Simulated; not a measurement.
Fe (P63/mmc), DFT, LDA, PAW with the program's default frozen-core files, scalar-relativistic.

Command: `dft run input.yaml --threads 2 --pin off --max-ram 5120MiB --backend cpu --events-out ev --progress --plain --runs-dir out`

```yaml
crystal:
  lattice:
    - [2.347, 0.0, 0.0]
    - [-1.1735, 2.0325616227, 0.0]
    - [0.0, 0.0, 3.797]
  atoms:
    - { symbol: Fe, position: [0.3333333333, 0.6666666667, 0.25], spin: 3.0, spin_axis: [1.0, 0.0, 0.0] }
    - { symbol: Fe, position: [0.6666666667, 0.3333333333, 0.75], spin: 3.0, spin_axis: [1.0, 0.0, 0.0] }
magnetization:
  noncollinear: true
  spin_spiral: { q: [0.0, 0.0, 0.5] }
kpoints:
  mp_grid: { grid: [11, 11, 12] }
scf:
  occupations: { method: fermi_dirac, width: 0.1 }
  lower_state_search: "off"
hamiltonian:
  xc: lda
  pseudopotentials: { kind: paw }
output:
  forces: true
  stress: true
  eigenvalues: true
```

Question: How does this run end?

Answer: The input was rejected before any iteration. The stress of a spin spiral is built on LAPW alone.
```
Error: magnetization.spin_spiral with output.stress: true / relax.cell: / md.ensemble: npt_langevin / elastic: without hamiltonian.pseudopotentials.kind: all_electron, on LAPW — the stress of a spin spiral is built on LAPW alone; take it there, or in a supercell in which the spiral closes
```

The run behind this (2 atoms in its input) lasted 0.02 s of wall time on 2 threads of Arm Neoverse V2. The host was shared, and the program was a development build.
